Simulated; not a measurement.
## BI$_{3}$: reading a single point

```
B I
1.0
     7.00979    0.00000    0.00000
    -3.50489    6.07066    0.00000
     0.00000    0.00000    7.38410
B I
2 6
Direct
  0.33330 0.66670 0.25000
  0.66660 0.33330 0.75000
  0.03930 0.35700 0.25000
  0.68230 0.03930 0.75000
  0.64300 0.68230 0.25000
  0.96070 0.64300 0.75000
  0.31770 0.96070 0.25000
  0.35700 0.31770 0.75000
```

Method: r2SCAN, no spin polarisation; PAW, plane waves to 500 eV, 4×4×4 Γ-centred mesh, fermi-dirac occupations (width 0.1 eV), atoms fixed.

**Stress.** The pressure is 0.5 GPa (compression positive), so with the atoms held at these fractions the cell would first expand.
**Electronic structure.** The gap is 2.91 eV, indirect (the least direct gap found is 3.17 eV).
**Charges.** Bader charges in e: B +0.56, I -0.19. In the mean B gives up most and I takes most.
**Forces.** Nearly at rest: the largest force is 0.033 eV/Å.

Origin: a database entry at a rescaled volume. Caveats: no spin-orbit coupling, which can shift this gap by tenths of an eV.

Timing: the run behind this (8 atoms in its input) took 2.5 min of wall time on one thread (processor not recorded). The program was a development build.
